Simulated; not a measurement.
## TiRh and its competing phases

Method: DFT PBE, scalar-relativistic, plane waves, PAW. All cells share a 420 eV cutoff and Γ-centred k meshes spaced at most about 0.3 Å⁻¹ (about 0.25 or finer for metals, 2π included). No spin polarisation.

Formation energies are uncorrected and refer to the elements' standard structures at the same level.

These are static total energies at zero pressure. The k mesh leaves some 4 meV/atom of noise in the energy of each metallic cell.

The competitors are the elements and 4 reference phases of this chemical system (from databases or known types: Ti2Rh, Ti3Rh5, TiRh, TiRh3), relaxed at the same level; other known phases may be missing.

The candidate was reached from: VTc type (Pm-3m).

```cif
data_structure
_symmetry_space_group_name_H-M 'Pm-3m'
_symmetry_Int_Tables_number 221
_cell_length_a 3.1097
_cell_length_b 3.1097
_cell_length_c 3.1097
_cell_angle_alpha 90.000
_cell_angle_beta 90.000
_cell_angle_gamma 90.000
_cell_volume 30.07
loop_
_atom_site_label
_atom_site_type_symbol
_atom_site_symmetry_multiplicity
_atom_site_Wyckoff_symbol
_atom_site_fract_x
_atom_site_fract_y
_atom_site_fract_z
_atom_site_occupancy
Ti1 Ti 1 b 0.50000 0.50000 0.50000 1
Rh1 Rh 1 a 0.00000 0.00000 0.00000 1
```

**Question.** Is it stable, and against what?

**Answer.** Not the lowest form: another structure of the same formula lies lower. Its formation energy is -0.721 eV/atom. The lowest competing phase at this composition is this:

```json
{"phase": "TiRh", "space group": "P4/mmm (No. 123)", "source": "Materials Project", "share of atoms": "1.0000", "ΔE_f (eV/atom)": "-0.740"}
```

The candidate lies 19 meV/atom above this phase. The same end was reached from a Materials Project cell. Checks: unstable against strain, though with no imaginary mode at Γ (other wave vectors untested). So it is a saddle point, neither stable nor metastable. Shaken at random and relaxed again it fell by 7 meV/atom, so it probably isn't a firm minimum. It has the caesium chloride type.
